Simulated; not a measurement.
**One structure, 3 elements: Li3As, Li3Sb, Li3Bi**

Plane-wave DFT with scalar-relativistic PAW potentials, cutoff 420 eV, Γ-centred meshes chosen by cell and gap, Gaussian smearing with energies taken to zero width. Every cell was relaxed (cell and atoms) in a run of its own, within the symmetry of its start. Functional: PBE.

All members share space group Fm-3m and the same sites; only the element on one set of sites changes (As, Sb, Bi). Members needn't be the stable form of their composition. Energies over the elements, where given, are against the elements' standard states in the same functional (H₂, N₂, O₂ and halogens uncorrected, Hg as a solid). The first member:

Space group Fm-3m (No. 225). a = 6.131 Å, b = 6.131 Å, c = 6.131 Å, α = 90.00°, β = 90.00°, γ = 90.00°
| atom | site | symmetry | x | y | z |
| --- | --- | --- | --- | --- | --- |
| Li | 4b | m-3m | 0.0000 | 0.5000 | 0.0000 |
| Li | 8c | -43m | 0.7500 | 0.7500 | 0.2500 |
| As | 4a | m-3m | 0.0000 | 0.0000 | 0.0000 |

| compound | V (Å³/atom) | a (Å) | gap on mesh (eV) | energy over elements (eV/atom) |
| --- | --- | --- | --- | --- |
| Li3As | 14.41 | 6.131 | 1.17 | -0.700 |
| Li3Bi | 19.05 | 6.729 | 0.38 | -0.546 |

Q: Predict the member with Sb.

A: V (Å³/atom) 17.56, a (Å) 6.550, gap on mesh (eV) 0.72, energy over elements (eV/atom) -0.644. Interpolating linearly in period between As and Bi would give 16.73 Å³/atom (4.8 % too small) and a gap of 0.78 eV, with -0.623 eV/atom over the elements. Over the whole series the volume grows at each step down the group; the gap narrows; binding against the elements weakens. Less electronegative, larger anions gain less from charge transfer and lattice energy, in line with the weaker binding.

Spin-orbit coupling is left out, which matters for the bands of heavy elements. For Tl, Pb and Bi spin-orbit coupling shifts energies too.

Run times: 7 timed runs behind this needed 3.3 to 23 s of wall time each (median 10 s), on 1 to 2 threads of Arm Neoverse V1 or Intel Xeon 6975P-C (Granite Rapids), where recorded. Some hosts were shared, so the times are rough. The program was a development build.
